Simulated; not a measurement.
Crystal: NbRh.

```
CELL_PARAMETERS angstrom
4.51000 0.00000 0.00000
0.00000 2.81300 0.00000
0.00000 0.00000 4.80800
ATOMIC_POSITIONS crystal
Rh 0.75000 0.50000 0.32800
Rh 0.25000 0.50000 0.67200
Nb 0.75000 0.00000 0.81800
Nb 0.25000 0.00000 0.18200
```

* Program: an electronic-structure code
* Task: relaxation of cell and atoms
* Functional: PBEsol
* Dispersion: D3(BJ)-ATM
* Potentials or basis: built-in PAW
* Cutoff: 420 eV (not typed: the program's choice for these potentials)
* k mesh: 6 × 9 × 6
* Occupations: fermi-dirac, width 0.05 eV
* Spin: no spin polarisation

At the start: volume 15.25 Å³/atom.

**Question.** How do energy, volume and symmetry change on relaxing?

**Answer.** It ends after 6 steps and the volume is 15.04 Å³/atom (-1.4 %); space group Pmma (No. 51, to 0.05 Å).

The path:
```tsv
step	energy change (eV)	largest force (eV/Å)	volume (Å³)
1	0.0000	0.6613	61.00
2	-0.0867	0.0158	60.35
3	-0.0878	0.0104	60.14
4	-0.0879	0.0011	60.18
5	-0.0879	0.0019	60.16
6	-0.0876	0.0019	60.16
```

Final structure:
```
CELL_PARAMETERS angstrom
4.49078 0.00000 0.00000
0.00000 2.77361 0.00000
0.00000 0.00000 4.82996
ATOMIC_POSITIONS crystal
Rh 0.75000 0.50000 0.31490
Rh 0.25000 0.50000 0.68510
Nb 0.75000 0.00000 0.80666
Nb 0.25000 0.00000 0.19334
```

Caveat: the plane-wave basis is chosen anew once the cell has moved, so the energies of steps on either side of that aren't comparable; pairwise dispersion overbinds metals, which lowers pressure and volume; the PAW data sets come from PBE, with cores solved anew for the run's functional, which leaves a small shift of forces and pressure.

Run time: the run behind this (4 atoms in its input) needed 46 s of wall time on 2 threads of Intel Xeon Platinum 8488C (Sapphire Rapids), with a peak memory of 0.52 GiB. Command: `dft run input.yaml --threads 2 --pin off --max-ram 5632MiB --backend cpu --events-out ev --progress --plain --runs-dir out`. The host was shared with other jobs. The program was a development build.
